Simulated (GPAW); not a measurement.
Runs of GPAW 26.7.0 on SrFeO3. The structure is cubic, space group Pm-3m (No. 221). The conventional cell has a = 3.829 Å, b = 3.829 Å, c = 3.829 Å, α = 90.00°, β = 90.00°, γ = 90.00°. Sr (site symmetry m-3m) is surrounded by 12 O at 2.71 Å. Around Fe (site symmetry m-3m) lie 6 O at 1.91 Å. Around O (site symmetry 4/mmm) lie 2 Fe at 1.91 Å. The cell is a database's computed one.

```tsv
task	level	potentials or basis	U	k mesh	cutoff (eV)	band path	band points	kernel	response ecut	response k mesh	mesh quality	gap on the mesh (eV)	pressure (GPa)	moment (μB)
single point	PBEsol+U	PAW data sets generated in the run's folder for this functional, pw	Fe d U = 2 eV	5 × 5 × 5	800	-	-	-	-	-	not flagged	none	(d)	3.84
single point	PBEsol+U	PAW data sets generated in the run's folder for this functional, pw	Fe d U = 8 eV	5 × 5 × 5	800	-	-	-	-	-	not flagged	none	10.2	4.42
single point	PBEsol	PAW data sets generated in the run's folder for this functional, pw	-	5 × 5 × 5	800	-	-	-	-	-	not flagged	none	-4.7	3.10
single point	PBEsol+U	PAW data sets generated in the run's folder for this functional, pw	Fe d U = 3 eV	5 × 5 × 5	800	-	-	-	-	-	not flagged	none	2.5	4.00
band structure	r2SCAN+U	GPAW PAW data sets (gpaw-data 1.2.1), pw	Fe d U = 3 eV	5 × 5 × 5	800	GXMGRX,MR	100	-	-	-	not flagged	-	(a)	(b)
band structure	LDA	PAW data sets generated in the run's folder for this functional, pw	-	5 × 5 × 5	800	GXMGRX,MR	60	-	-	-	not flagged	-	-11.8	3.09
single point	PBEsol+U	PAW data sets generated in the run's folder for this functional, pw	Fe d U = 5 eV	5 × 5 × 5	800	-	-	-	-	-	not flagged	none	5.7	4.14
single point	PBEsol+U	PAW data sets generated in the run's folder for this functional, pw	Fe d U = 6 eV	5 × 5 × 5	800	-	-	-	-	-	not flagged	none	7.2	4.25
single point	PBEsol+U	PAW data sets generated in the run's folder for this functional, pw	Fe d U = 4 eV	5 × 5 × 5	800	-	-	-	-	-	not flagged	none	(c)	4.03
eps q	SCAN	GPAW PAW data sets (gpaw-data 1.2.1), pw	-	6 × 6 × 6	550	-	-	RPA	50 eV	4 × 4 × 4	coarse	none	-	3.95
```

Alike in all rows: spin collinear, ferromagnetic start; cell as given; smearing fermi-dirac 0.05 eV.

**Question.** Fill in the values left out.

**Answer.** (a) 5.9; (b) 4.01; (c) 4.0; (d) 0.4.

Caveats: some runs use coarse meshes; a cell with one magnetic atom can't hold antiferromagnetic order, which such compounds often take; semilocal functionals often make such compounds metallic where correlation or magnetic order opens a gap, which also shifts bond lengths (some runs); the PAW data sets were made with another functional, which shifts forces and pressure a little (some runs); response on these states lacks terms of the Hamiltonian (some runs).

A k mesh can miss the band edges, and the runs leave out spin-orbit coupling on Sr.

A gap of «none» marks a metal or a gap under the smearing width.

Not every run made on this cell is shown here.

Timing: 10 timed runs behind this (inputs of 5 atoms) took 38 s to 11 min of wall time each (median 40 s), on one thread of Arm Neoverse N1 or Arm Neoverse V2. Among them: PBEsol single point, 39 s; PBEsol+U single point (6 runs), 38 to 42 s each; LDA band structure, 2.4 min; r2SCAN+U band structure, 8.5 min. This isn't a like-for-like benchmark. The hosts were shared with other jobs.
